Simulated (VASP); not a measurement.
# CsBr (Pm-3m) in VASP: elastic constants with PBEsol

Aim: the elastic constants of CsBr with PBEsol.

Everything below comes from runs of VASP 6.6.1. Logs are shortened: lines on timing, memory, paths and dates and some standing lists are left out, and cuts for length are marked.

### 1 The cell of the first run

It takes space group Pm-3m (No. 221, cubic). Conventional cell: a = 4.243 Å, b = 4.243 Å, c = 4.243 Å, α = 90.00°, β = 90.00°, γ = 90.00°. Cs (site symmetry m-3m) has 8 Br at 3.67 Å and 6 Cs at 4.24 Å within 4.8 Å. Within 4.8 Å of Br (site symmetry m-3m) lie 8 Cs at 3.67 Å and 6 Br at 4.24 Å.

### 2 Elastic constants, PBEsol

Input file INCAR:

```
  PREC = Accurate
  ENCUT = 600
  EDIFF = 1E-8
  ISMEAR = 0
  SIGMA = 0.02
  LREAL = F
  LASPH = T
  NELM = 80
  ALGO = Normal
  ISIF = 3
  LWAVE = F
  LCHARG = F
  GGA = PS
  NBANDS = 15
  IBRION = 6
  NFREE = 2
  POTIM = 0.015
  NSW = 1
```

Input file KPOINTS:

```
regular mesh
0
Gamma
  6 6 6
```

Input file POSCAR:

```
CsBr
1.0
    4.2426553967      0.0000000000      0.0000000000
    0.0000000000      4.2426553967      0.0000000000
    0.0000000000      0.0000000000      4.2426553967
Cs Br
1 1
Direct
    0.0000000000      0.0000000000      0.0000000000
    0.5000000000      0.5000000000      0.5000000000
```

Potentials or basis: VASP PAW PBE potentials, release 64 (Cs_sv, Br).

Run with:

```console
cat potpaw_PBE.64/Cs_sv/POTCAR potpaw_PBE.64/Br/POTCAR > POTCAR
mpirun -np 1 vasp_std > vasp.out
```

OUTCAR:

```text
PREC = Accurate
   ENCUT = 600
   EDIFF = 1E-8
   ISMEAR = 0
   LREAL = F
   LASPH = T
   NELM = 80
   ISIF = 3
   GGA = PS
   IBRION = 6
   NFREE = 2
   POTIM = 0.015
   NSW = 1

 ion  position               nearest neighbor table
   1  0.000  0.000  0.000-
   2  0.500  0.500  0.500-

  LATTYP: Found a simple cubic cell.
 ALAT       =     4.2426553967

  Lattice vectors:

 A1 = (   4.2426553967,   0.0000000000,   0.0000000000)
 A2 = (   0.0000000000,   4.2426553967,   0.0000000000)
 A3 = (   0.0000000000,   0.0000000000,   4.2426553967)

Analysis of symmetry for initial positions (statically):
=====================================================================
 Subroutine PRICEL returns:
 Original cell was already a primitive cell.

 Routine SETGRP: Setting up the symmetry group for a
 simple cubic supercell.

 Subroutine GETGRP returns: Found 48 space group operations
 (whereof 48 operations were pure point group operations)
 out of a pool of 48 trial point group operations.

The static configuration has the point symmetry O_h .

Analysis of symmetry for dynamics (positions and initial velocities):
=====================================================================
 Subroutine PRICEL returns:
 Original cell was already a primitive cell.

 Routine SETGRP: Setting up the symmetry group for a
 simple cubic supercell.

 Subroutine GETGRP returns: Found 48 space group operations
 (whereof 48 operations were pure point group operations)
 out of a pool of 48 trial point group operations.

The dynamic configuration has the point symmetry O_h .

 Subroutine INISYM returns: Found 48 space group operations
 (whereof 48 operations are pure point group operations),
 and found     1 'primitive' translations

----------------------------------------------------------------------------------------

                                     Primitive cell

  volume of cell :      76.3683

  direct lattice vectors                    reciprocal lattice vectors
     4.242655397  0.000000000  0.000000000     0.235701443  0.000000000  0.000000000
     0.000000000  4.242655397  0.000000000     0.000000000  0.235701443  0.000000000
     0.000000000  0.000000000  4.242655397     0.000000000  0.000000000  0.235701443

  length of vectors
     4.242655397  4.242655397  4.242655397     0.235701443  0.235701443  0.235701443

  position of ions in fractional coordinates (direct lattice)
     0.000000000  0.000000000  0.000000000
     0.500000000  0.500000000  0.500000000

  ion indices of the primitive-cell ions
   primitive index   ion index
                 1           1
                 2           2

----------------------------------------------------------------------------------------

 KPOINTS: regular mesh

Automatic generation of k-mesh.
 Grid dimensions read from file:
 generate k-points for:    6    6    6

 Generating k-lattice:

  Cartesian coordinates                     Fractional coordinates (reciprocal lattice)
     0.039283574  0.000000000  0.000000000     0.166666667  0.000000000  0.000000000
     0.000000000  0.039283574  0.000000000     0.000000000  0.166666667  0.000000000
     0.000000000  0.000000000  0.039283574     0.000000000  0.000000000  0.166666667

  Length of vectors
     0.039283574  0.039283574  0.039283574

  Shift w.r.t. Gamma in fractional coordinates (k-lattice)
     0.000000000  0.000000000  0.000000000

 Subroutine IBZKPT returns following result:
 ===========================================

 Found     20 irreducible k-points:

[... 205 lines left out ...]
      1     -19.8737      2.00000
      2     -12.6211      2.00000
      3      -6.4410      2.00000
      4      -6.4410      2.00000
      5      -6.4018      2.00000
      6      -0.1843      2.00000
      7      -0.1843      2.00000
      8      -0.1256      2.00000
      9       4.3218      0.00000
     10       4.5432      0.00000
     11       4.5869      0.00000
     12       8.9770      0.00000
     13       9.1157      0.00000
     14       9.1157      0.00000
[... 401 lines left out ...]
      2     -12.6446      2.00000
      3      -6.8894      2.00000
      4      -6.2994      2.00000
      5      -6.2994      2.00000
      6      -1.6551      2.00000
      7      -0.4458      2.00000
      8      -0.4458      2.00000
      9       5.6908      0.00000
     10       7.3241      0.00000
     11       7.7178      0.00000
     12       7.9709      0.00000
     13       8.7666      0.00000
     14       8.7666      0.00000
     15       9.8218      0.00000

 [... further k-points ...]

[... ionic steps 4 to 14 ...]

--------------------------------------- Ionic step       15  -------------------------------------------

 number of electron      15.9999996 magnetization

------------------------ aborting loop because EDIFF is reached ----------------------------------------
[... 67 lines left out ...]
--------------------------------------- Ionic step       17  -------------------------------------------

 number of electron      15.9999996 magnetization

 Free energy of the ion-electron system (eV)
  ---------------------------------------------------
  ext. energy  EPLUGINS =         0.00000000
  ---------------------------------------------------
  free energy    TOTEN  =        -6.34728926 eV

  energy without entropy =       -6.34728926  energy(sigma->0) =       -6.34728926

 E-fermi :  -0.0705     XC(G=0):  -8.4173

 val. band max:       -0.2493789851   @ k =   0.0000   0.0000   0.0000
 cond. band min:       4.1865843725   @ k =   0.0000   0.0000   0.0000
 fundamental gap:      4.4359633576
 Fermi energy:        -0.0704860652

 k-point     1 :       0.0000    0.0000    0.0000
  band No.  band energies     occupation
      1     -19.9694      2.00000
      2     -12.6807      2.00000
      3      -6.5312      2.00000
      4      -6.5312      2.00000
      5      -6.5312      2.00000
      6      -0.2496      2.00000
      7      -0.2494      2.00000
      8      -0.2494      2.00000
      9       4.1866      0.00000
     10       4.5045      0.00000
     11       4.5051      0.00000
     12       8.9426      0.00000
     13       8.9430      0.00000
     14       8.9430      0.00000
[... 401 lines left out ...]
      2     -12.6825      2.00000
      3      -6.7105      2.00000
      4      -6.5693      2.00000
      5      -6.4735      2.00000
      6      -0.8637      2.00000
      7      -0.4537      2.00000
      8      -0.3395      2.00000
      9       5.0651      0.00000
     10       5.2947      0.00000
     11       5.5525      0.00000
     12       8.2340      0.00000
     13       8.4917      0.00000
     14       9.4488      0.00000
     15      10.8276      0.00000

 [... further k-points ...]
[... 5 lines left out ...]
  --------------------------------------------------------------------------------------
  -------------------------------------------------------------------------------------
  Total        0.0294253      0.0296278      0.0296278     -0.0000000      0.0000000      0.0000000
  in kB        0.6173308      0.6215800      0.6215800     -0.0000000      0.0000000      0.0000000
  external PRESSURE =       0.6201636 kB  Pullay stress =       0.0000000 kB
[... 17 lines left out ...]
  FREE ENERGIE OF THE ION-ELECTRON SYSTEM (eV)
  ---------------------------------------------------
  free  energy   TOTEN  =        -6.3472892585 eV

  energy  without entropy=       -6.3472892585  energy(sigma->0) =       -6.34728926

 INTERNAL STRAIN TENSORS FROM STRAINED CELLS
 ============================================

 INTERNAL STRAIN TENSOR FOR ION    1 for displacements in x,y,z  (eV/Angst):
          X           Y           Z          XY          YZ          ZX
  --------------------------------------------------------------------------------
  x     0.00000     0.00000     0.00000     0.00000     0.00000     0.00000
  y     0.00000     0.00000     0.00000     0.00000     0.00000     0.00000
  z     0.00000     0.00000     0.00000     0.00000     0.00000     0.00000

 INTERNAL STRAIN TENSORS FROM DISPLACED ATOMS
 ============================================

 INTERNAL STRAIN TENSOR FOR ION    1 for displacements in x,y,z  (eV/Angst):
          X           Y           Z          XY          YZ          ZX
  --------------------------------------------------------------------------------
  x     0.00000     0.00000     0.00000     0.00000     0.00000     0.00000
  y     0.00000     0.00000     0.00000     0.00000     0.00000     0.00000
  z     0.00000     0.00000     0.00000     0.00000     0.00000     0.00000

 INTERNAL STRAIN TENSOR FOR ION    2 for displacements in x,y,z  (eV/Angst):
          X           Y           Z          XY          YZ          ZX
  --------------------------------------------------------------------------------
  x     0.00000     0.00000     0.00000     0.00000     0.00000     0.00000
  y     0.00000     0.00000     0.00000     0.00000     0.00000     0.00000
  z     0.00000     0.00000     0.00000     0.00000     0.00000     0.00000

 Eigenvectors and eigenvalues of the dynamical matrix
 ----------------------------------------------------

   1 f  =    2.081383 THz    13.077717 2PiTHz   69.427471 cm-1     8.607906 meV
             X         Y         Z           dx          dy          dz
      0.000000  0.000000  0.000000     0.000000   -0.611856    0.000000
      2.121328  2.121328  2.121328     0.000000    0.790969    0.000000
[... 21 lines left out ...]
   6 f/i=    0.002396 THz     0.015052 2PiTHz    0.079911 cm-1     0.009908 meV
             X         Y         Z           dx          dy          dz
      0.000000  0.000000  0.000000     0.695412   -0.376875   -0.000000
      2.121328  2.121328  2.121328     0.537937   -0.291532    0.000000

--------------------------------------------------------------------------------------------------------

 ELASTIC MODULI CONTR FROM IONIC RELAXATION (kBar)
 Direction    XX          YY          ZZ          XY          YZ          ZX
 --------------------------------------------------------------------------------
 XX           0.0000      0.0000      0.0000      0.0000      0.0000      0.0000
 YY           0.0000      0.0000      0.0000      0.0000      0.0000      0.0000
 ZZ           0.0000      0.0000      0.0000      0.0000      0.0000      0.0000
 XY           0.0000      0.0000      0.0000      0.0000      0.0000      0.0000
 YZ           0.0000      0.0000      0.0000      0.0000      0.0000      0.0000
 ZX           0.0000      0.0000      0.0000      0.0000      0.0000      0.0000
 --------------------------------------------------------------------------------

 TOTAL ELASTIC MODULI (kBar)
 Direction    XX          YY          ZZ          XY          YZ          ZX
 --------------------------------------------------------------------------------
 XX         313.9536     83.7160     83.7160      0.0000      0.0000      0.0000
 YY          83.7160    313.9536     83.7160     -0.0000     -0.0000     -0.0000
 ZZ          83.7160     83.7160    313.9536      0.0000      0.0000      0.0000
 XY           0.0000     -0.0000      0.0000     85.6365      0.0000      0.0000
 YZ           0.0000     -0.0000      0.0000      0.0000     85.6365      0.0000
 ZX           0.0000     -0.0000      0.0000      0.0000      0.0000     85.6365
 --------------------------------------------------------------------------------
```

Wall time 10 min (1 thread of Intel Xeon Platinum 8259CL at 2.50GHz (Skylake/Cascade Lake), shared host); peak memory 0.34 GiB.

Results:

- Elastic constants C11, C12, C44: 31, 8, 9 GPa
- Voigt bulk modulus: 16 GPa
- Highest phonon frequency at Γ, LO-TO splitting left out: 69 cm⁻¹

Phonon frequencies in cm⁻¹ (negative: imaginary):
| q point | frequencies |
| --- | --- |
| (0.000, 0.000, 0.000) | 0 0 0 69 69 69 |

Elastic tensor in Voigt notation (GPa, in the Cartesian axes of the cell as first typed):
```
31  8  8  0  0  0
 8 31  8  0  0  0
 8  8 31  0  0  0
 0  0  0  9  0  0
 0  0  0  0  9  0
 0  0  0  0  0  9
```

Clamped-ion elastic tensor (GPa):
```
31  8  8  0  0  0
 8 31  8  0  0  0
 8  8 31  0  0  0
 0  0  0  9  0  0
 0  0  0  0  9  0
 0  0  0  0  0  9
```

Caveat: the PAW data sets were made with another functional, which shifts forces and pressure a little; spin-orbit coupling is left out, which moves the levels of the heavy elements.
